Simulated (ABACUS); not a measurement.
**NiH under changes of volume**

One of the cells (6.216 Å³/atom); the others are scaled copies at fixed shape and fractional positions:

```xyz
2
Lattice="0.0000 1.8387 1.8387 1.8387 0.0000 1.8387 1.8387 1.8387 0.0000" Properties=species:S:1:pos:R:3 pbc="T T T"
Ni    0.0000    0.0000    0.0000
H     1.8387    1.8387    1.8387
```

The cell comes from a database or a generator and needn't be the stable form of this composition.

* Program: ABACUS 3.10.1
* Functional: PBE
* Potentials or basis: PseudoDojo NC SR 0.4.1 PBE standard
* Cutoff: 1333 eV
* Density cutoff: 5333 eV
* Basis: plane waves
* k mesh: 12 × 12 × 12
* Occupations: fermi-dirac, width 0.05 eV
* Spin: collinear spin, ferromagnetic start
* Starting moments: [1.0, 0.0] μB

```csv
volume (Å³/atom),energy over the lowest point (meV/atom),pressure (GPa)
5.843,41.14,24.0
5.967,24.85,18.0
6.092,13.03,12.5
6.216,5.21,7.7
6.340,0.99,3.3
6.465,0.00,-0.7
6.589,?,?
```

Task: What does the run at 6.589 Å³/atom give?

Result: Energy over the lowest point 1.91 meV/atom; pressure -4.2 GPa.

Worked out: A Birch-Murnaghan fit of order 3 (a polynomial in V^(-2/3)) to the other rows has its minimum at 6.44 Å³/atom with B0 = V·E''(V) = 196 GPa and B' = 4.6. It gives 1.88 meV/atom at 6.589 Å³/atom, against the run's 1.91, and -dE/dV = -4.2 GPa, against -4.2.

Energies are extrapolated to zero smearing.

Time and hardware: 7 timed runs behind this (PBE equation of state; inputs of 2 atoms) took 9.6 to 10 s of wall time each (median 9.8 s), on 4 MPI ranks of Intel Xeon Platinum 8259CL (Skylake/Cascade Lake). Launch command: `OMP_NUM_THREADS=1 mpirun -np 4 abacus > log`. The hosts were shared with other jobs.
